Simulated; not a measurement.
# Relaxation of ThMg2

Wanted: the geometry at rest of ThMg2 (a database entry, slightly rescaled), relaxing cell and atoms, and its electronic structure there.

All numbers below are computed with an electronic-structure code (DFT, PBE, spin-orbit coupling, plane waves, PAW).

## 1. The system as given

The structure is cubic, space group Fd-3m (No. 227). The conventional cell has a = 8.556 Å, b = 8.556 Å, c = 8.556 Å, α = 90.00°, β = 90.00°, γ = 90.00°. Th (site symmetry -43m) has 12 Mg at 3.55 Å and 4 Th at 3.70 Å as nearest neighbours. Around Mg (site symmetry -3m) lie 6 Mg at 3.02 Å.

Structure file:

```
CELL_PARAMETERS angstrom
0.00000 4.27798 4.27798
4.27798 0.00000 4.27798
4.27798 4.27798 0.00000
ATOMIC_POSITIONS crystal
Th 0.00000 0.00000 0.00000
Th 0.25000 0.25000 0.25000
Mg 0.62500 0.62500 0.62500
Mg 0.12500 0.62500 0.62500
Mg 0.62500 0.62500 0.12500
Mg 0.62500 0.12500 0.62500
```

The first density is read from a saved solution for the starting cell.

## 2. Relaxing

The input, input.yaml:

```yaml
crystal:
  lattice:
    - [0.0, 4.277984, 4.277984]
    - [4.277984, 0.0, 4.277984]
    - [4.277984, 4.277984, 0.0]
  atoms:
    - { symbol: Th, position: [0.0, 0.0, 0.0] }
    - { symbol: Th, position: [0.25, 0.25, 0.25] }
    - { symbol: Mg, position: [0.625, 0.625, 0.625] }
    - { symbol: Mg, position: [0.125, 0.625, 0.625] }
    - { symbol: Mg, position: [0.625, 0.625, 0.125] }
    - { symbol: Mg, position: [0.625, 0.125, 0.625] }
  symmetry: { tolerance: 0.0003 }
kpoints:
  mp_grid: { grid: [6, 6, 6], shift: [0, 0, 0] }
magnetization:
  noncollinear: true
  spin_orbit: true
scf:
  occupations: { method: fermi_dirac }
  lower_state_search: "off"
hamiltonian:
  pseudopotentials: { kind: paw_fr }
  xc: pbe
basis:
  ecutwfc: 420
  fft_grid_basis: typed
relax:
  max_steps: 80
  cell: { p_target: 0.0 }
  f_tol: 0.03
output:
  forces: true
  stress: true
  eigenvalues: true
  bader: true
  populations: true
  elf: true
  write_potential: true
  volumetric_format: npy
  dos:
    e_range: [-12, 8]
    de: 0.05
    projected: { site_lists: { Mg: [Mg], Th: [Th] } }
    method: { smearing: { sigma: 0.1, scheme: gaussian } }
  write_density: true
checkpoint:
  read: saved_state
```

Launch:

```bash
$ dft run input.yaml --threads 2 --pin off --max-ram 2560MiB --backend cpu --events-out ev --progress --plain --runs-dir out
```

The log of the run:

```text
Warning: checkpoint.read: basis.xc_grid differs: saved 1, current 2 (points along each axis for each point of the dense box; where the key is left out runs that use forces, runs that use the stress, dielectric runs by a finite field, finite-displacement phonons, runs of phonons.displacement_patterns under a GGA or a meta-GGA, phonons by method: dfpt, dielectric runs by the response, runs on support functions, runs on PAW files under a meta-GGA or a hybrid on one, runs at kind: all_electron or under a hybrid on a GGA, runs under a text's formulas of a gradient, and runs on PAW files that evaluate rPW86 or Becke's exchange or LYP's correlation can take a finer level, which can go by the root key accuracy; a number is taken as typed: the saved number, typed, holds this deck to the state's level, where the deck is accepted there); the SCF iterates at this deck's level from the saved density; a trajectory continued from that state goes on on another energy surface; basis.xc_grid: 1, typed and accepted, keeps it on the saved one
Warning: RAYON_NUM_THREADS=2 ignored (pool sized by the plan → 2); use --threads N
Th: projections on atomic orbitals take those of the free atom [Xe 4f14 5d10] 5f0 6s2 6p6 6d2 7s2, of charge +0.00 (hamiltonian.pseudopotentials.projection_atoms); the dataset's partial waves leave at most 4.1e-5 of an orbital's norm unspanned inside its sphere
Engine: dft, aarch64-unknown-linux-gnu
Pseudopotentials: kind: paw_fr
Pseudopotential: Th, paw_fr, valence charge 12, recommended cutoff 420 eV (normal), Th.paw#standard-fr
Pseudopotential: Mg, paw_fr, valence charge 10, recommended cutoff 420 eV (normal), Mg.paw#standard-fr
Functional definition: PBE
  parameter kappa = 0.804
  parameter beta = 0.06672455060314922
  exchange = pbe_x(kappa = kappa, mu = beta*pi^2/3)
  correlation = pbe_c(beta = beta)
non-collinear run that drives no moment, with spin-orbit: no starting moment large enough to seed its density (crystal.atoms[].spin), no starting occupations that ask for one, no magnetisation constraint and no magnetic field, so the semilocal B_xc is pinned to zero
Crystal: 6 atoms, lattice volume = 156.584 Å³
Basis set: ecut = 420 eV, 3119 PW (Γ), exchange–correlation on 90×90×90 points (8 copies of the dense FFT grid, shifted against one another)
Bands: 78, of which v1, the nominal top of the filled ones, is band 64 counted from 1 (63 counted from 0)
Symmetry: 48 space group operations + 48 with time reversal
Magnetic group: BNS 227.129 (UNI 1631), of the structure as read, at distance tolerance 1.6e-3 Å
k-points: 16 of 216
Projection manifold: j_resolved (fully-relativistic pseudo-atomic orbitals)
Non-local potential: Th, projectors of the file, l = 0: 3, l = 1: 4, l = 2: 4, l = 3: 6
Non-local potential: Mg, projectors of the file, l = 0: 3, l = 1: 4, l = 2: 2
PAW form: soft (Blöchl's): semilocal exchange-correlation on the pseudo side does not see the compensation charge
PAW one-centre angular grid: Th, 590 points (default); XC on 64 Gauss nodes
PAW one-centre angular grid: Mg, 110 points (default); XC on 96 Gauss nodes
Initial density: read from a saved state, or passed on in memory by an earlier SCF of this step, an earlier step, the calling program or the single point that the run made first
Initial wavefunctions: pseudopotential atomic-orbital guess
Functional: x = pbe(κ = 0.804, μ = 0.2195149727645171), c = pbe(β = 0.06672455060314922)
iter 1 solved again at ethr=1.64e-6 eV; its pass at ethr=3.10e-3 eV (dr2=1.05e-3 eV) is discarded
SCF iter   1: F=—  HF=-34309.338986 eV  |F-HF|=—  |Δ(HF+E_count)|=         —  Δρ=5.43e-4  dr2=2.87e-4  dr2_m=0.00e0 (ungated)  ethr=1.64e-6  |M|=0.00e0 ∫|m|=0.00e0 μB  |m|>n=0.0e0 m-floor=0.0e0 τ_xc=0.0e0  β_m=0.30  ⟨swp⟩=3.7  Hψ=4802  notcnv=0
preconditioner: auto → Kerker (q_TF=auto, 2.350 Å⁻¹)  [metal: Δε(μ)=0.056 eV  Ē_g=2.886 eV  σ=0.100 eV  W_gap=0.14  n_scr=26 (ndim 8)  ℏωp=11.9 eV  f_vac=0.000  D(μ)=6.28/eV (n_scr^D=58)]
spin=Noncollinear: Kerker preconditioning applied to the charge; magnetization (m_x, m_y, m_z) channels mix plain (no charge-response kernel on spin).
SCF iter   2: F=—  HF=-34309.339021 eV  |F-HF|=—  |Δ(HF+E_count)|=   3.45e-5  Δρ=4.17e-4  dr2=1.78e-4  dr2_m=0.00e0 (ungated)  ethr=4.49e-7  |M|=0.00e0 ∫|m|=0.00e0 μB  |m|>n=0.0e0 m-floor=0.0e0 τ_xc=0.0e0  β_m=0.64  ⟨swp⟩=1.0  Hψ=624  notcnv=0
SCF iter   3: F=—  HF=-34309.339075 eV  |F-HF|=—  |Δ(HF+E_count)|=   5.39e-5  Δρ=5.39e-5  dr2=6.63e-6  dr2_m=0.00e0 (ungated)  ethr=2.79e-7  |M|=0.00e0 ∫|m|=0.00e0 μB  |m|>n=0.0e0 m-floor=0.0e0 τ_xc=0.0e0  β_m=0.82  ⟨swp⟩=2.9  Hψ=924  notcnv=0
SCF iter   4: F=—  HF=-34309.339142 eV  |F-HF|=—  |Δ(HF+E_count)|=   6.73e-5  Δρ=1.05e-5  dr2=1.13e-7  dr2_m=0.00e0 (ungated)  ethr=1.04e-8  |M|=0.00e0 ∫|m|=0.00e0 μB  |m|>n=0.0e0 m-floor=0.0e0 τ_xc=0.0e0  β_m=0.85  ⟨swp⟩=2.1  Hψ=766  notcnv=0
SCF iter   5: F=-34309.339142 eV  HF=-34309.339142 eV  |F-HF|=4.51e-10  |Δ(HF+E_count)|=   1.12e-9  Δρ=2.70e-6  dr2=9.01e-9  dr2_m=0.00e0 (ungated)  ethr=1.56e-10  |M|=0.00e0 ∫|m|=0.00e0 μB  |m|>n=0.0e0 m-floor=0.0e0 τ_xc=0.0e0  ⟨swp⟩=13.5  Hψ=4478  notcnv=0
SCF 1 converged in 5 iterations: F = -34309.339142 eV  dr2 = 9.01e-9
relax step   1: F+E_penalty+E_count = -34309.33914214 eV  Δ(F+E_penalty+E_count) = +0.000e0 eV  max|allowed force component| = 7.401e-17 eV/Å  Δτ_max = 0.0000 Å  P = +0.085 GPa  Ω = 156.584 Å³  (5 SCF iters, dr2 threshold 1.00e-7 eV, accepted)
Crystal: 6 atoms, lattice volume = 156.908 Å³
Projection manifold: j_resolved (fully-relativistic pseudo-atomic orbitals)
Initial density: handed on by an earlier stage of this run
Initial wavefunctions: those handed on with the density
iter 1 solved again at ethr=4.87e-9 eV; its pass at ethr=3.10e-3 eV (dr2=3.12e-6 eV) is discarded
SCF iter   1: F=—  HF=-34309.339203 eV  |F-HF|=—  |Δ(HF+E_count)|=         —  Δρ=5.00e-5  dr2=5.92e-6  dr2_m=0.00e0 (ungated)  ethr=4.87e-9  |M|=0.00e0 ∫|m|=0.00e0 μB  |m|>n=0.0e0 m-floor=0.0e0 τ_xc=0.0e0  β_m=0.30  ⟨swp⟩=4.2  Hψ=3318  notcnv=0
preconditioner: auto → Kerker (q_TF=auto, 2.350 Å⁻¹)  [metal: Δε(μ)=0.056 eV  Ē_g=2.879 eV  σ=0.100 eV  W_gap=0.14  n_scr=26 (ndim 8)  ℏωp=11.9 eV  f_vac=0.000  D(μ)=6.30/eV (n_scr^D=58)]
spin=Noncollinear: Kerker preconditioning applied to the charge; magnetization (m_x, m_y, m_z) channels mix plain (no charge-response kernel on spin).
SCF iter   2: F=—  HF=-34309.339202 eV  |F-HF|=—  |Δ(HF+E_count)|=   1.25e-6  Δρ=3.77e-5  dr2=3.72e-6  dr2_m=0.00e0 (ungated)  ethr=4.87e-9  |M|=0.00e0 ∫|m|=0.00e0 μB  |m|>n=0.0e0 m-floor=0.0e0 τ_xc=0.0e0  β_m=0.65  ⟨swp⟩=1.0  Hψ=624  notcnv=0
SCF iter   3: F=—  HF=-34309.339200 eV  |F-HF|=—  |Δ(HF+E_count)|=   1.74e-6  Δρ=5.45e-6  dr2=7.62e-8  dr2_m=0.00e0 (ungated)  ethr=4.87e-9  |M|=0.00e0 ∫|m|=0.00e0 μB  |m|>n=0.0e0 m-floor=0.0e0 τ_xc=0.0e0  β_m=0.82  ⟨swp⟩=2.0  Hψ=886  notcnv=0
SCF iter   4: F=-34309.339200 eV  HF=-34309.339200 eV  |F-HF|=2.10e-9  |Δ(HF+E_count)|=   8.05e-9  Δρ=1.76e-6  dr2=6.02e-9  dr2_m=0.00e0 (ungated)  ethr=2.83e-11  |M|=0.00e0 ∫|m|=0.00e0 μB  |m|>n=0.0e0 m-floor=0.0e0 τ_xc=0.0e0  ⟨swp⟩=9.4  Hψ=3976  notcnv=0
SCF 2 converged in 4 iterations: F = -34309.339200 eV  dr2 = 6.02e-9
relax step   2: F+E_penalty+E_count = -34309.33920025 eV  Δ(F+E_penalty+E_count) = -5.811e-5 eV  max|allowed force component| = 3.562e-16 eV/Å  Δτ_max = 0.0000 Å  P = -0.018 GPa  Ω = 156.908 Å³  energy of the carried Pulay correction = -9.860e-6 eV  (4 SCF iters, dr2 threshold 1.81e-8 eV, accepted)
Projection manifold: j_resolved (fully-relativistic pseudo-atomic orbitals)
Initial wavefunctions: pseudopotential atomic-orbital guess (no wavefunctions were taken with the density)
iter 1 solved again at ethr=1.44e-6 eV; its pass at ethr=3.10e-3 eV (dr2=9.22e-4 eV) is discarded
SCF iter   1: F=—  HF=-34309.339145 eV  |F-HF|=—  |Δ(HF+E_count)|=         —  Δρ=2.33e-6  dr2=8.68e-9  dr2_m=0.00e0 (ungated)  ethr=1.44e-6  |M|=0.00e0 ∫|m|=0.00e0 μB  |m|>n=0.0e0 m-floor=0.0e0 τ_xc=0.0e0  β_m=0.30  ⟨swp⟩=3.6  Hψ=4805  notcnv=0
eigensolver tolerance schedule: the retry pair's looser diagonalisation over-reported the residual by 106124.73 of it (diagonalisation noise at an unbounded share of the residual, at the tolerance the schedule requests for it); recorded, not acted on — ethr = c·dr2/N_el stays at c = 1.0e-1
spin=Noncollinear: Kerker preconditioning applied to the charge; magnetization (m_x, m_y, m_z) channels mix plain (no charge-response kernel on spin).
SCF iter   2: F=—  HF=-34309.339207 eV  |F-HF|=—  |Δ(HF+E_count)|=   6.12e-5  Δρ=1.45e-6  dr2=4.56e-9  dr2_m=0.00e0 (ungated)  ethr=1.36e-11  |M|=0.00e0 ∫|m|=0.00e0 μB  |m|>n=0.0e0 m-floor=0.0e0 τ_xc=0.0e0  β_m=0.43  ⟨swp⟩=4.9  Hψ=2140  notcnv=0
SCF iter   3: F=—  HF=-34309.339207 eV  |F-HF|=—  |Δ(HF+E_count)|=  3.64e-10  Δρ=1.06e-6  dr2=2.38e-9  dr2_m=0.00e0 (ungated)  ethr=7.13e-12  |M|=0.00e0 ∫|m|=0.00e0 μB  |m|>n=0.0e0 m-floor=0.0e0 τ_xc=0.0e0  β_m=0.72  ⟨swp⟩=1.2  Hψ=637  notcnv=0
SCF iter   4: F=—  HF=-34309.339207 eV  |F-HF|=—  |Δ(HF+E_count)|=  4.22e-10  Δρ=1.74e-7  dr2=8.78e-11  dr2_m=0.00e0 (ungated)  ethr=3.71e-12  |M|=0.00e0 ∫|m|=0.00e0 μB  |m|>n=0.0e0 m-floor=0.0e0 τ_xc=0.0e0  β_m=0.78  ⟨swp⟩=2.6  Hψ=942  notcnv=0
```

[end of part 1 of 2]

The run behind this (6 atoms in its input) took 87 s of wall time on 2 threads of Arm Neoverse V2, with a peak memory of 0.98 GiB. The host was shared with other jobs. The program was a development build.
